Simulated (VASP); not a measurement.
Input of a VASP 6.6.1 run:

File INCAR:

```
SYSTEM = AgI
PREC = Accurate
ENCUT = 520
EDIFF = 1E-6
ISMEAR = 0
SIGMA = 0.01
LREAL = .FALSE.
LASPH = .TRUE.
NELM = 100
ALGO = Fast
ISIF = 2
LWAVE = .FALSE.
LCHARG = .TRUE.
GGA = PS
LELF = .TRUE.
LVHAR = .TRUE.
NBANDS = 26
```

The input KPOINTS:

```
Automatic mesh
0
G
  3 3 2
  0 0 0
```

The input POSCAR:

```
AgI
1.0
    4.5800000000      0.0000000000      0.0000000000
    0.0000000000      4.5800000000      0.0000000000
    0.0000000000      0.0000000000      6.0000000000
Ag I
2 2
Direct
    0.0000000000      0.0000000000      0.0000000000
    0.5000000000      0.5000000000      0.0000000000
    0.5000000000      0.0000000000      0.3000000000
    0.0000000000      0.5000000000      0.7000000000
```

Potentials or basis: VASP PAW PBE potentials, release 64 (Ag, I).

Run with:

```sh
$ cat potpaw_PBE.64/Ag/POTCAR potpaw_PBE.64/I/POTCAR > POTCAR
$ mpirun -np 1 vasp_std > vasp.out
```

(1) Predict the band gap on the k mesh.

(2) What does it give for the pressure?

Answers

(1) 1.17 eV, direct.

(2) -2.1 GPa.

Caveat: the k mesh is coarse (spacing up to 0.52 Å⁻¹), so the values aren't converged; the PAW data sets were made with another functional, which shifts forces and pressure a little; spin-orbit coupling is left out, which moves the levels of the heavy elements.

The PBEsol single point behind this (4 atoms in its input) took 32 s (wall time) on one MPI rank of AMD EPYC 7R43 (Zen 3). The host was shared with other jobs, which can slow a run.
